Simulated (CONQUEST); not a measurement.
# GaP under changes of volume

One of the cells (20.240 Å³/atom); the others are scaled copies at fixed shape and fractional positions:

```
Ga P
1.0
     3.85409    0.00000    0.00000
     0.00000    3.85409    0.00000
     0.00000    0.00000    5.45050
Ga P
2 2
Direct
  0.00000 0.00000 0.00000
  0.50000 0.50000 0.50000
  0.00000 0.50000 0.25000
  0.50000 0.00000 0.75000
```

* Program: CONQUEST 1.3
* Functional: PBEsol
* Potentials or basis: PseudoDojo NC PBEsol, DZP, grid of 36 × 36 × 60 points
* k mesh: 7 × 7 × 5
* Occupations: fermi-dirac, width 0.05 eV
* Spin: no spin polarisation

```tsv
volume (Å³/atom)	energy over the lowest point (meV/atom)	pressure (GPa)	gap on the mesh (eV)
19.026	?	?	?
19.431	11.58	4.2	1.35
19.836	3.47	2.2	1.39
20.240	0.00	0.4	1.42
20.645	1.14	-1.3	1.46
21.050	6.52	-2.8	1.49
21.455	15.17	-4.1	1.32
```

**Question.** What does the run at 19.026 Å³/atom give?

**Answer.** Energy over the lowest point 24.96 meV/atom; pressure 6.5 GPa; gap on the mesh 1.31 eV.

Worked out: A Birch-Murnaghan fit of order 3 (a polynomial in V^(-2/3)) to the other rows has its minimum at 20.33 Å³/atom with B0 = V·E''(V) = 86 GPa and B' = 4.1. It gives 25.34 meV/atom at 19.026 Å³/atom, against the run's 24.96, and -dE/dV = 6.6 GPa, against 6.5. The gap follows no smooth curve through the other rows.

Energies are extrapolated to zero smearing.

Caveats: an odd mesh through Γ misses points on the zone boundary, where band edges often lie; the basis of atomic orbitals isn't converged, which shifts pressures, moduli and gaps; the run breaks the cell's symmetry a little (some runs). Spin-orbit coupling on Ga is left out.

Timing: 7 timed runs behind this (PBEsol equation of state) took 78 to 87 s of wall time each (median 81 s), on one thread of Intel Xeon Platinum 8259CL (Skylake/Cascade Lake). Launch command: `OMP_NUM_THREADS=1 Conquest`. The hosts were shared with other jobs.
